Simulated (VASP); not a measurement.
Crystal: SmS.

```
Sm S
1.0
     0.00000    2.94000    2.94000
     2.94000    0.00000    2.94000
     2.94000    2.94000    0.00000
Sm S
1 1
Cartesian
  2.9400 2.9400 2.9400
  0.0000 0.0000 0.0000
```

| Property | Result |
| --- | --- |
| Program | VASP 6.6.1 |
| Task | relaxation of cell and atoms |
| Functional | LDA |
| Potentials or basis | VASP PAW PBE potentials, release 64 (Sm, S) |
| Cutoff | 600 eV |
| k mesh | 8 × 8 × 8 |
| Occupations | fermi-dirac, width 0.05 eV |
| Spin | collinear spin, ferromagnetic start |
| Starting moments | [5.0, 0.0] μB |

At the start: pressure -7.0 GPa; volume 25.41 Å³/atom.

Where does the relaxation end?

Over 3 steps the energy falls by 75.2 meV/atom and the volume is 22.34 Å³/atom (-12.1 %); space group Fm-3m (No. 225, to 0.05 Å); moment 5.82 μB per cell.

The path:
```tsv
step	energy change (eV)	largest force (eV/Å)	pressure (GPa)	volume (Å³)
1	0.0000	0.0000	-7.01	50.82
2	-0.1362	0.0000	2.91	43.07
3	-0.1505	0.0000	0.00	44.69
```

Final structure:
```xyz
2
Lattice="0.0000 2.8166 2.8166 2.8166 0.0000 2.8166 2.8166 2.8166 0.0000" Properties=species:S:1:pos:R:3 pbc="T T T"
Sm    2.8166    2.8166    2.8166
S     0.0000    0.0000    0.0000
```

Caveat: the magnetic or orbital state may not be the lowest; the PAW data sets were made with another functional, which shifts forces and pressure a little; the volume moved by -12 % from the deposited cell, more than functionals usually miss; without U or exact exchange the f levels are misplaced, which can close gaps and shift moments and volumes.

Time and hardware: the LDA cell relaxation behind this (2 atoms in its input) took 3.1 min of wall time on one MPI rank of Intel Xeon 6975P-C (Granite Rapids). Command: `mpirun -np 1 vasp_std > vasp.out`. The host was shared, so the time is rough.
